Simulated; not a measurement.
All numbers below come from DFT PBE, scalar-relativistic, plane waves, PAW. All cells share a 420 eV cutoff and Γ-centred k meshes spaced at most about 0.3 Å⁻¹ (2π included). No spin polarisation.

Each guess is relaxed in cell and atoms at zero pressure, on a coarse mesh first where it starts far from rest and then on a converged one. The steps can't lower the symmetry of the start, but it can rise. Energies are static (0 K, no zero-point motion).

This guess for La2S3 isn't its lowest structure:

Space group Fmmm (No. 69). a = 8.002 Å, b = 8.538 Å, c = 9.226 Å, α = 90.00°, β = 90.00°, γ = 90.00°
| atom | site | symmetry | x | y | z |
| --- | --- | --- | --- | --- | --- |
| La | 8i | mm2 | 0.0000 | 0.0000 | 0.3490 |
| S | 4a | mmm | 0.0000 | 0.0000 | 0.0000 |
| S | 8d | .2/m. | 0.7500 | 0.0000 | 0.2500 |

Problem. What does it relax into?

Solution. Fmmm at 31.5 Å³/atom → Fmmm at 54.2 Å³/atom. Conventional cell: a = 7.441 Å, b = 8.614 Å, c = 16.902 Å. Around La lie 3 S at 2.66 Å; S on a site of symmetry mmm has 2 La at 2.66 Å; around S on a site of symmetry 2/m lie 2 La at 2.66 Å.

```xyz
5
Lattice="0.0000 4.3068 8.4510 3.7207 0.0000 8.4510 3.7207 4.3068 0.0000" Properties=species:S:1:pos:R:3 pbc="T T T"
La    3.7207    4.3068    2.6620
La    3.7207    4.3068   14.2399
S     0.0000    0.0000    0.0000
S     0.0000    2.1534    4.2255
S     3.7207    2.1534    4.2255
```

Problem. How far does this end lie above the lowest form of La2S3 relaxed in the same way, and what is that form?

Solution. It lies 0.85 eV/atom above the lowest of the 7 forms computed, a structure that the Crystallography Open Database (COD) lists. Space group Pnma (No. 62), orthorhombic, a = 7.623 Å, b = 4.163 Å, c = 15.896 Å. Around La on its first site lie 8 S at 2.88–3.17 Å; La on its second site is surrounded by 7 S at 2.89–3.08 Å; S on its first site has 5 La at 2.92–3.02 Å and 1 S at 3.20 Å; around S on its second site lie 5 La at 2.88–3.06 Å and 1 S at 3.20 Å; 1 more site not described. That form has 25.2 Å³/atom and a gap of 1.03 eV on its mesh; the guess's end has 1.48 eV. Counting S atoms around La (those within 1.25 times the shortest such distance or 1.15 times the sum of covalent radii; a slash parts the counts of unlike sites), the guess's end has La 3 and the lowest form has La 7/8.

Kohn–Sham gaps at this level usually fall short of measured ones. Some structure types and database cells were kept out of the candidates from the start, so a known form may be missing.
